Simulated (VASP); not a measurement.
# HBr (Cmc2_1) in VASP: a series of runs

The runs below take HBr through single point, relaxation of cell and atoms, with PBE+D3(BJ).

Everything below comes from runs of VASP 6.6.1. Logs are shortened: lines on timing, memory, paths and dates and some standing lists are left out, and cuts for length are marked.

**1. The structure**

It takes space group Cmc2_1 (No. 36, orthorhombic). The conventional cell has a = 6.404 Å, b = 5.288 Å, c = 5.336 Å, α = 90.00°, β = 90.00°, γ = 90.00°. H (site symmetry m) has 1 Br at 1.47 Å as nearest neighbours. Around Br (site symmetry m) lie 1 H at 1.47 Å.

The cell comes from a database or a generator and needn't be the stable form of this composition.

**2. Single point, PBE+D3(BJ)**

File INCAR:

```
ALGO = Normal
EDIFF = 1E-7
ENCUT = 520
GGA = PE
ISIF = 2
ISMEAR = 0
IVDW = 12
LASPH = T
LCHARG = F
LREAL = F
LWAVE = F
NBANDS = 16
NELM = 100
PREC = Accurate
SIGMA = 0.02
```

File KPOINTS:

```
k-points
0
Gamma
  6 6 4
```

File POSCAR:

```
HBr
1.0
    3.2020470561     -2.6439661802      0.0000000000
    3.2020470561      2.6439661802      0.0000000000
    0.0000000000      0.0000000000      5.3362410658
H Br
2 2
Direct
    0.9486097493      0.0513902507      0.6875272115
    0.0513902507      0.9486097493      0.1875272115
    0.7525946182      0.2474053818      0.4914727985
    0.2474053818      0.7525946182      0.9914727985
```

Potentials or basis: VASP PAW PBE potentials, release 64 (H, Br).

The run is started by

```sh
cat potpaw_PBE.64/H/POTCAR potpaw_PBE.64/Br/POTCAR > POTCAR
mpirun -np 1 vasp_std > vasp.out
```

OUTCAR:

```text
EDIFF = 1E-7
   ENCUT = 520
   GGA = PE
   ISIF = 2
   ISMEAR = 0
   IVDW = 12
   LASPH = T
   LREAL = F
   NELM = 100
   PREC = Accurate
 IVDW          = 12

 ion  position               nearest neighbor table
   1  0.949  0.051  0.688-   3 1.47
   2  0.051  0.949  0.188-   4 1.47
   3  0.753  0.247  0.491-   1 1.47
   4  0.247  0.753  0.991-   2 1.47

  LATTYP: Found a base centered orthorhombic cell.
 ALAT       =     5.2879323604
 B/A-ratio  =     1.2110771613
 C/A-ratio  =     1.0091356512

  Lattice vectors:

 A1 = (  -3.2020470561,  -2.6439661802,   0.0000000000)
 A2 = (   3.2020470561,  -2.6439661802,   0.0000000000)
 A3 = (   0.0000000000,   0.0000000000,   5.3362410658)

Analysis of symmetry for initial positions (statically):
=====================================================================
 Subroutine PRICEL returns:
 Original cell was already a primitive cell.

 Routine SETGRP: Setting up the symmetry group for a
 base centered orthorhombic supercell.

 Subroutine GETGRP returns: Found  4 space group operations
 (whereof  2 operations were pure point group operations)
 out of a pool of  8 trial point group operations.

The static configuration has the point symmetry C_1h.
 The point group associated with its full space group is C_2v.

Analysis of symmetry for dynamics (positions and initial velocities):
=====================================================================
 Subroutine PRICEL returns:
 Original cell was already a primitive cell.

 Routine SETGRP: Setting up the symmetry group for a
 base centered orthorhombic supercell.

 Subroutine GETGRP returns: Found  4 space group operations
 (whereof  2 operations were pure point group operations)
 out of a pool of  8 trial point group operations.

The dynamic configuration has the point symmetry C_1h.
 The point group associated with its full space group is C_2v.

 Subroutine INISYM returns: Found  4 space group operations
 (whereof  2 operations are pure point group operations),
 and found     1 'primitive' translations

----------------------------------------------------------------------------------------

                                     Primitive cell

  volume of cell :      90.3543

  direct lattice vectors                    reciprocal lattice vectors
     3.202047056 -2.643966180  0.000000000     0.156150110 -0.189109832  0.000000000
     3.202047056  2.643966180  0.000000000     0.156150110  0.189109832  0.000000000
     0.000000000  0.000000000  5.336241066     0.000000000  0.000000000  0.187397831

  length of vectors
     4.152548917  4.152548917  5.336241066     0.245245561  0.245245561  0.187397831

  position of ions in fractional coordinates (direct lattice)
     0.948609749  0.051390251  0.687527211
     0.051390251  0.948609749  0.187527211
     0.752594618  0.247405382  0.491472798
     0.247405382  0.752594618  0.991472798

  ion indices of the primitive-cell ions
   primitive index   ion index
                 1           1
                 2           2
                 3           3
                 4           4

----------------------------------------------------------------------------------------

 KPOINTS: k-points

Automatic generation of k-mesh.
 Grid dimensions read from file:
 generate k-points for:    6    6    4

 Generating k-lattice:

  Cartesian coordinates                     Fractional coordinates (reciprocal lattice)
     0.026025018 -0.031518305  0.000000000     0.166666667  0.000000000  0.000000000
     0.026025018  0.031518305  0.000000000     0.000000000  0.166666667  0.000000000
     0.000000000  0.000000000  0.046849458     0.000000000  0.000000000  0.250000000

  Length of vectors
     0.040874260  0.040874260  0.046849458

  Shift w.r.t. Gamma in fractional coordinates (k-lattice)
     0.000000000  0.000000000  0.000000000

 Subroutine IBZKPT returns following result:
 ===========================================

 Found     39 irreducible k-points:

 Following reciprocal coordinates:
            Coordinates               Weight
  0.000000  0.000000  0.000000      1.000000
  0.166667  0.000000  0.000000      4.000000
  0.333333  0.000000  0.000000      4.000000
  0.500000  0.000000  0.000000      2.000000
  0.166667  0.166667  0.000000      2.000000
  0.333333  0.166667  0.000000      4.000000
[... 16 lines left out ...]
  0.333333  0.333333  0.250000      4.000000
  0.500000  0.333333  0.250000      8.000000
 [... further k-points ...]
   k-points           NKPTS =     39   k-points in BZ     NKDIM =     39   number of bands    NBANDS=     16
   number of dos      NEDOS =    301   number of ions     NIONS =      4
   total plane-waves  NPLWV =  40960
   dimension x,y,z NGX =    32 NGY =   32 NGZ =   40
   dimension x,y,z NGXF=    64 NGYF=   64 NGZF=   80
   ions per type =               2   2
   NGX,Y,Z   is equivalent  to a cutoff of  12.81, 12.81, 12.46 a.u.
   NGXF,Y,Z  is equivalent  to a cutoff of  25.62, 25.62, 24.92 a.u.
 SYSTEM =  unknown system
   PREC   = accura    normal or accurate (medium, high low for compatibility)
   ISTART =      0    job   : 0-new  1-cont  2-samecut
   ICHARG =      2    charge: 1-file 2-atom 10-const
   ISPIN  =      1    spin polarized calculation?
   LNONCOLLINEAR =      F non collinear calculations
   LSORBIT =      F    spin-orbit coupling
   LASPH  =      T    aspherical Exc in radial PAW
   ENCUT  =  520.0 eV  38.22 Ry    6.18 a.u.   7.72  7.72  9.92*2*pi/ulx,y,z
   NELM   =    100;   NELMIN=  2; NELMDL= -5     # of ELM steps
   EDIFF  = 0.1E-06   stopping-criterion for ELM
   LREAL  =      F    real-space projection
   EDIFFG = 0.1E-05   stopping-criterion for IOM
   NSW    =      0    number of steps for IOM
   IBRION =     -1    ionic relax: 0-MD 1-quasi-New 2-CG
   NFREE  =      0    steps in history (QN), initial steepest desc. (CG)
   ISIF   =      2    stress and relaxation
   ISYM   =      2    0-nonsym 1-usesym 2-fastsym
   POTIM  = 0.5000    time-step for ionic-motion
   TEBEG  =    0.0;   TEEND  =   0.0 temperature during run
   PSTRESS=    0.0 pullay stress
   NELECT =      16.0000    total number of electrons
   NUPDOWN=      -1.0000    fix difference up-down
   EMIN   =  10.00;   EMAX   =-10.00  energy-range for DOS
   EFERMI =   0.00;   METHOD = LEGACY
   ISMEAR =     0;   SIGMA  =   0.02  broadening in eV -4-tet -1-fermi 0-gaus
   EFERMI_NEDOS =   21; number of points for ismear=-14 and -15
   IALGO  =     38    algorithm
   IMIX   =      4    mixing-type and parameters
     AMIX     =   0.40;   BMIX     =  1.00
     AMIX_MAG =   1.60;   BMIX_MAG =  1.00
  volume/ion in A,a.u.               =      22.59       152.44
  Fermi-wavevector in a.u.,A,eV,Ry     =   0.919317  1.737257 11.498871  0.845143
  Thomas-Fermi vector in A             =   2.044497
   LORBIT       =      0    0 simple, 1 ext, 2 COOP (PROOUT), +10 PAW based schemes
   GGA     = PE    functional components
   LHFCALC =     F    Hartree Fock is set to
   AEXX    =    0.0000 exact exchange contribution
   IVDW    =    12    specifies the selected vdW correction
   LEPSILON=     F    determine dielectric tensor
   LRPA    =     F    only Hartree local field effects (RPA)
 non-spin polarized calculation
 Gauss-broadening in eV      SIGMA  =   0.02
  energy-cutoff  :      520.00
  volume of cell :       90.35
 maximum number of plane-waves:      2456
   NGX = 15   NGY = 15   NGZ = 19

 number of electron      16.0000000 magnetization

 Free energy of the ion-electron system (eV)
  ---------------------------------------------------
  ext. energy  EPLUGINS =         0.00000000
  ---------------------------------------------------
  free energy    TOTEN  =       -11.01648086 eV

  energy without entropy =      -11.01648086  energy(sigma->0) =      -11.01648086

 E-fermi :  -1.7664     XC(G=0):  -7.2459

 val. band max:       -1.8709736872   @ k =   0.0000   0.0000   0.0000
 cond. band min:       2.8519111529   @ k =   0.0000   0.0000   0.0000
 fundamental gap:      4.7228848401
 Fermi energy:        -1.7663781087

 k-point     1 :       0.0000    0.0000    0.0000
  band No.  band energies     occupation
      1     -16.0389      2.00000
      2     -15.2615      2.00000
      3      -6.6523      2.00000
      4      -5.8127      2.00000
      5      -2.3666      2.00000
      6      -2.2854      2.00000
[... 8 lines left out ...]
     15      10.3567      0.00000
     16      11.1611      0.00000

 k-point     2 :       0.1667    0.0000    0.0000
  band No.  band energies     occupation
      1     -15.9858      2.00000
      2     -15.2841      2.00000
      3      -6.6044      2.00000
      4      -5.8264      2.00000
      5      -2.6258      2.00000
      6      -2.4756      2.00000
[... 8 lines left out ...]
     15      10.1868      0.00000
     16      10.3335      0.00000

 k-point     3 :       0.3333    0.0000    0.0000
  band No.  band energies     occupation
      1     -15.8590      2.00000
      2     -15.3496      2.00000
      3      -6.5131      2.00000
      4      -5.8418      2.00000
      5      -3.1362      2.00000
      6      -2.8635      2.00000
[... 8 lines left out ...]
     15       9.3332      0.00000
     16       9.7426      0.00000

 k-point     4 :       0.5000    0.0000    0.0000
  band No.  band energies     occupation
      1     -15.7749      2.00000
      2     -15.4030      2.00000
      3      -6.4718      2.00000
      4      -5.8401      2.00000
      5      -3.3610      2.00000
      6      -3.0568      2.00000
[... 8 lines left out ...]
     15       8.7707      0.00000
     16       9.4929      0.00000
[... 324 lines left out ...]
 k-point    22 :      -0.1667    0.1667    0.2500
  band No.  band energies     occupation
      1     -15.8233      2.00000
      2     -15.4238      2.00000
      3      -6.5321      2.00000
      4      -5.9480      2.00000
      5      -2.9124      2.00000
      6      -2.6386      2.00000
[... 8 lines left out ...]
     15      10.1768      0.00000
     16      10.8014      0.00000

 k-point    23 :       0.3333    0.3333    0.2500
  band No.  band energies     occupation
      1     -15.7585      2.00000
      2     -15.3464      2.00000
      3      -6.3348      2.00000
      4      -6.1437      2.00000
      5      -3.3880      2.00000
      6      -2.8241      2.00000
[... 8 lines left out ...]
     15       9.9919      0.00000
     16      10.4959      0.00000

 k-point    24 :       0.5000    0.3333    0.2500
  band No.  band energies     occupation
      1     -15.7035      2.00000
      2     -15.3627      2.00000
      3      -6.3988      2.00000
      4      -6.1400      2.00000
      5      -3.5062      2.00000
      6      -2.9646      2.00000
[... 8 lines left out ...]
     15      10.2849      0.00000
     16      11.3273      0.00000

 [... further k-points ...]

------------------------ aborting loop because EDIFF is reached ----------------------------------------

 Edisp (eV)   -0.43989

 E8    (eV) :    -0.1593

  FORCE on cell =-STRESS in cart. coord.  units (eV):
  Direction    XX          YY          ZZ          XY          YZ          ZX
  --------------------------------------------------------------------------------------
  -------------------------------------------------------------------------------------
  Total      -0.02881    -0.03313    -0.02203     0.00000     0.00000     0.00000
  in kB      -0.51090    -0.58750    -0.39060     0.00000     0.00000     0.00000
  external pressure =       -0.50 kB  Pullay stress =        0.00 kB

 VOLUME and BASIS-vectors are now :
 -----------------------------------------------------------------------------
  energy-cutoff  :      520.00
  volume of cell :       90.35
      direct lattice vectors                 reciprocal lattice vectors
     3.202047056 -2.643966180  0.000000000     0.156150110 -0.189109832  0.000000000
     3.202047056  2.643966180  0.000000000     0.156150110  0.189109832  0.000000000
     0.000000000  0.000000000  5.336241066     0.000000000  0.000000000  0.187397831

 POSITION                                       TOTAL-FORCE (eV/Angst)
 -----------------------------------------------------------------------------------
      3.20205     -2.37222      3.66881         0.000000     -0.005414      0.004305
      3.20205      2.37222      1.00069         0.000000      0.005414      0.004305
      3.20205     -1.33570      2.62262         0.000000      0.004602     -0.004305
      3.20205      1.33570      5.29074         0.000000     -0.004602     -0.004305
 -----------------------------------------------------------------------------------
    total drift:                                0.000000     -0.000000      0.000484

  FREE ENERGIE OF THE ION-ELECTRON SYSTEM (eV)
  ---------------------------------------------------
  free  energy   TOTEN  =       -11.4563691548 eV

  energy  without entropy=      -11.4563691548  energy(sigma->0) =      -11.45636915
```

It took 39 s on 1 thread of Intel Xeon Platinum 8375C at 2.90GHz (Ice Lake), shared host; peak memory 0.22 GiB.

Results:

```
Free energy                : -11.4564 eV
Pressure                   : 0.0 GPa
Largest force              : 0.007 eV/Å
Band gap on the k mesh     : 4.72 eV, direct
Dispersion energy per atom : -0.110 eV
```

Forces on the atoms (eV/Å):
```
H    0.000 -0.005  0.004
H    0.000  0.005  0.004
Br   0.000  0.005 -0.004
Br   0.000 -0.005 -0.004
```

**3. Relaxation of cell and atoms, PBE+D3(BJ)**

This run uses another cell than the first one, of 23.99 Å³/atom, 1.062 times its volume.

File INCAR:

```
SYSTEM = HBr
ALGO = Normal
EDIFF = 1E-6
EDIFFG = -0.01
ENCUT = 600
GGA = PE
IBRION = 2
ISIF = 3
ISMEAR = 0
IVDW = 12
LASPH = .True.
LCHARG = .False.
LREAL = .False.
LWAVE = .False.
NELM = 60
NSW = 100
PREC = Accurate
SIGMA = 0.02
```

File KPOINTS:

```
k-points
0
Gamma
  6 6 4
  0 0 0
```

File POSCAR:

```
HBr
1.0
    3.2539243700     -2.7044308200      0.0000000000
    3.2539243700      2.7044308200      0.0000000000
    0.0000000000      0.0000000000      5.4523062700
H Br
2 2
Direct
    0.9440702200      0.0559297800      0.6817123900
    0.0559297800      0.9440702200      0.1817123700
    0.7513659600      0.2486340700      0.4972876300
    0.2486340700      0.7513659600      0.9972876300
```

Potentials or basis: VASP PAW PBE potentials, release 64 (H, Br).

The run is started by

```sh
cat potpaw_PBE.64/H/POTCAR potpaw_PBE.64/Br/POTCAR > POTCAR
mpirun -np 1 vasp_std > vasp.out
```

Wall time 3.7 min (1 thread of Intel Xeon Platinum 8375C at 2.90GHz (Ice Lake), shared host); peak memory 0.27 GiB.

The run converged. Its results:

| Quantity | Value |
| --- | --- |
| Free energy | -11.4577 eV |
| Relaxed volume | 22.43 Å³/atom |
| Relaxed cell | a = 4.142 Å, b = 4.142 Å, c = 5.329 Å, α = 90.00°, β = 90.00°, γ = 78.95° |
| Space group after relaxing (to 0.05 Å) | Cmc2_1 (No. 36) |
| Energy gained by relaxing | 3.5 meV/atom |
| Ionic steps | 9 |
| Pressure after relaxing | 0.0 GPa |
| Band gap on the k mesh | 4.72 eV, direct |
| Dispersion energy per atom | -0.111 eV |

Forces in eV/Å, atoms in the order of the input:
```
H    0.000 -0.002  0.001
H    0.000  0.002  0.001
Br   0.000 -0.002 -0.001
Br   0.000  0.002 -0.001
```

The path:
```csv
step,energy change (eV),largest force (eV/Å),pressure (GPa),volume (Å³)
1,0.0000,0.2948,0.16,95.96
2,0.0017,0.3306,-0.94,96.30
3,-0.0038,0.0463,-0.35,96.11
4,-0.0055,0.0432,-0.32,95.50
5,-0.0098,0.0347,-0.21,93.70
6,-0.0139,0.0473,0.07,90.15
7,-0.0139,0.0518,0.11,89.78
8,-0.0108,0.2392,-0.46,89.41
9,-0.0141,0.0022,0.01,89.72
```

Final structure:
```
H Br
1.0
     3.19695   -2.63299    0.00000
     3.19695    2.63299    0.00000
     0.00000    0.00000    5.32906
H Br
2 2
Cartesian
  3.1970 -2.3621 3.6643
  3.1970 2.3621 0.9998
  3.1970 -1.3245 2.6186
  3.1970 1.3245 5.2831
```

Levels at points of the mesh, in eV from the valence-band top:
```csv
k point,band 6,band 7,band 8,band 9,band 10,band 11
"(0.00, 0.00, 0.00)",-0.42,-0.37,0.00,4.72,5.64,6.80
"(0.50, 0.00, 0.00)",-1.21,-0.53,-0.46,6.59,7.05,8.77
"(0.50, 0.50, 0.00)",-0.83,-0.69,-0.46,5.02,5.24,6.81
"(0.00, 0.00, 0.50)",-0.99,-0.20,-0.20,6.92,6.92,7.89
"(0.50, 0.00, 0.50)",-0.88,-0.28,-0.28,5.55,5.55,8.21
"(0.50, 0.50, 0.50)",-1.30,-1.18,-1.18,6.58,6.58,8.83
```

A k mesh can miss the band edges. PBE gaps usually lie below the measured ones, often by a third to a half.

**4. Single point, PBE+D3(BJ)**

This run uses another cell than the first one, of 23.99 Å³/atom, 1.062 times its volume.

File INCAR:

```
SYSTEM = HBr
PREC = Accurate
ENCUT = 520
EDIFF = 1E-6
ISMEAR = 0
SIGMA = 0.1
LREAL = .FALSE.
LASPH = .TRUE.
NELM = 100
ALGO = Normal
ISIF = 2
LWAVE = .FALSE.
LCHARG = .FALSE.
GGA = PE
IVDW = 12
NBANDS = 16
```

File KPOINTS:

```
Automatic mesh
0
G
  4 4 4
  0 0 0
```

POSCAR is that of step 3.

The run is started by

```sh
cat potpaw_PBE.64/H/POTCAR potpaw_PBE.64/Br/POTCAR > POTCAR
mpirun -np 1 vasp_std > vasp.out
```

Wall time 25 s (1 thread of Intel Xeon Platinum 8375C at 2.90GHz (Ice Lake), shared host); peak memory 0.21 GiB.

The run converged. Its results:

```
Free energy                : -11.4423 eV
Pressure                   : 0.1 GPa
Largest force              : 0.298 eV/Å
Band gap on the k mesh     : 4.73 eV, direct
Dispersion energy per atom : -0.102 eV
```

Forces on the atoms (eV/Å):
```
H    0.000 -0.206  0.215
H    0.000  0.206  0.215
Br   0.000  0.185 -0.215
Br   0.000 -0.185 -0.215
```

Stress tensor (GPa, compression positive):
```
-0.23  0.00  0.00
 0.00  0.33  0.00
 0.00  0.00  0.33
```

Levels at points of the mesh, in eV from the valence-band top:
```
           k point  band 4  band 5  band 6  band 7  band 8  band 9  band 10  band 11  band 12  band 13
(0.00, 0.00, 0.00)   -3.96   -0.54   -0.38   -0.34    0.00    4.73     5.90     6.95     8.24     9.22
(0.50, 0.00, 0.00)   -3.98   -1.30   -1.06   -0.46   -0.42    6.62     6.97     8.68     8.74     9.05
(0.50, 0.50, 0.00)   -4.34   -1.73   -0.76   -0.64   -0.41    5.24     5.39     6.99     8.20    11.45
(0.00, 0.00, 0.50)   -4.16   -0.87   -0.87   -0.19   -0.19    6.81     6.81     7.93     7.93     9.38
(0.50, 0.00, 0.50)   -4.47   -0.84   -0.84   -0.26   -0.26    5.70     5.70     8.31     8.31    10.75
(0.50, 0.50, 0.50)   -4.30   -1.14   -1.14   -1.02   -1.02    6.56     6.56     8.86     8.86     9.67
```

**5. The runs side by side**

```tsv
task	cell	k mesh	cutoff (eV)	smearing	gap on the mesh (eV)	pressure (GPa)	largest force (eV/Å)
single point	Cmc2_1, 22.59 Å³/atom	6 × 6 × 4	520	gaussian 0.02 eV	4.72	0.0	0.01
relaxation of cell and atoms	relaxed	6 × 6 × 4	600	gaussian 0.02 eV	4.72	0.0	-
single point	Cmc2_1, 23.99 Å³/atom	4 × 4 × 4	520	gaussian 0.1 eV	4.73	0.1	0.30
```

Alike in all rows: level PBE+D3(BJ); potentials or basis VASP PAW PBE potentials, release 64 (H, Br); no spin polarisation.

Absolute energies hang on the potentials; compare differences alone.
